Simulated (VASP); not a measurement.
Runs of VASP 6.6.1 on SrSi3Au. The structure is tetragonal, space group I4mm (No. 107). Conventional cell: a = 4.428 Å, b = 4.428 Å, c = 9.910 Å, α = 90.00°, β = 90.00°, γ = 90.00°. Au (site symmetry 4mm) has 5 Si at 2.52 to 2.53 Å as nearest neighbours. Sr (site symmetry 4mm) has 13 Si at 3.27 to 3.76 Å and 5 Au at 3.40 to 3.63 Å as nearest neighbours. Si (site symmetry 2mm) has 2 Au at 2.53 Å and 2 Si at 2.53 Å as nearest neighbours. Around Si (site symmetry 4mm) lie 1 Au at 2.52 Å and 4 Si at 2.53 Å. The cell is a database's computed one.

| task | level | cell | cutoff (eV) | smearing | gap on the mesh (eV) | pressure (GPa) | relaxed volume (Å³/atom) | largest force (eV/Å) |
| --- | --- | --- | --- | --- | --- | --- | --- | --- |
| relaxation of cell and atoms | RPBE+D3(BJ) | relaxed | 600 | fermi-dirac 0.05 eV | none | 0.0 | (a) | 0.01 |
| relaxation of cell and atoms | RPBE+D4 | relaxed | 600 | fermi-dirac 0.05 eV | none | -0.1 | 18.91 | 0.01 |
| relaxation of cell and atoms | PBEsol+rVV10 | relaxed | 600 | fermi-dirac 0.05 eV | none | 0.0 | (b) | 0.01 |
| single point | PBE | as given | 520 | gaussian 0.014 eV | none | 1.2 | - | 0.10 |
| relaxation of cell and atoms | PBEsol+D4 | relaxed | 600 | fermi-dirac 0.05 eV | none | 0.0 | 18.66 | 0.02 |
| relaxation of cell and atoms | RPBE+D3 | relaxed | 600 | fermi-dirac 0.05 eV | none | 0.0 | 19.46 | 0.02 |

Alike in all rows: potentials or basis VASP PAW PBE potentials, release 64 (Au, Sr_sv, Si); no spin polarisation; k mesh 9 × 9 × 9.

Q: Estimate the missing entries.

A: (a) 15.85; (b) 18.94.

Caveats: the PAW data sets were made with another functional, which shifts forces and pressure a little (some runs); pairwise dispersion overbinds metals, which lowers pressure and volume (some runs); the volume moved by over 15 % at a fixed basis, so the end points are rough (some runs).

A k mesh can miss the band edges, and the runs leave out spin-orbit coupling on Au, Sr.

A gap of «none» marks a metal or a gap under the smearing width.

Cost: 6 timed runs behind this (inputs of 5 atoms) took 10 to 47 min of wall time each (median 18 min), on one MPI rank of Intel Xeon Platinum 8259CL (Skylake/Cascade Lake). Among them: PBE single point, 10 min; PBEsol+D4 cell relaxation, 14 min; RPBE+D3 cell relaxation, 15 min; RPBE+D4 cell relaxation, 21 min; RPBE+D3(BJ) cell relaxation, 42 min. Launch command: `mpirun -np 1 vasp_std > vasp.out`. This isn't a like-for-like benchmark. The hosts were shared, so the times are rough.
